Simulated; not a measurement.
ZnNi:

```
Zn Ni
1.0
     2.75418    0.00000    0.00000
     0.00000    2.75418    0.00000
     0.00000    0.00000    3.21400
Zn Ni
1 1
Cartesian
  1.3771 1.3771 1.6070
  0.0000 0.0000 0.0000
```

Base run:

```yaml
Program: an electronic-structure code
Functional: PBE
Potentials_or_basis: built-in PAW
Cutoff: "420 eV (not typed: the program's choice for these potentials)"
k_mesh: 8 × 8 × 7
Occupations: fermi-dirac, width 0.05 eV
Spin: collinear spin, ferromagnetic start
Starting_moments: "[0.0, 0.5] μB"
Fixed_moment: 0.5 μB
```

Its results: pressure -0.2 GPa; site moments Zn +0.02; Ni +0.44 μB.

Task: After a change of settings the same cell gave: pressure 13.8 GPa; site moments Zn +0.22; Ni +1.41 μB. Which change was it?
A. fixed moment from 0.5 μB to 1.2 μB; moments at the start from [0.0, 0.5] to [0.0, 1.2]
B. fixed moment from 0.5 μB to 1.5 μB; moments at the start from [0.0, 0.5] to [0.0, 1.5]
C. fixed moment from 0.5 μB to 2 μB; moments at the start from [0.0, 0.5] to [0.0, 2.0]
D. fixed moment from 0.5 μB to 1 μB; moments at the start from [0.0, 0.5] to [0.0, 1.0]

Result: C.

Caveats: the total moment is fixed, so each spin has its own Fermi level; the thresholds are loose for stress.

Time and hardware: 7 timed runs behind this (PBE single point; inputs of 2 atoms) took 1.6 to 2.4 s of wall time each (median 1.9 s), on 2 threads of AMD EPYC 7R13 (Zen 3). Launch command: `dft run input.yaml --threads 2 --pin off --max-ram 5632MiB --backend cpu --events-out ev --progress --plain --runs-dir out`. The hosts were shared, so the times are rough. The program was a development build.
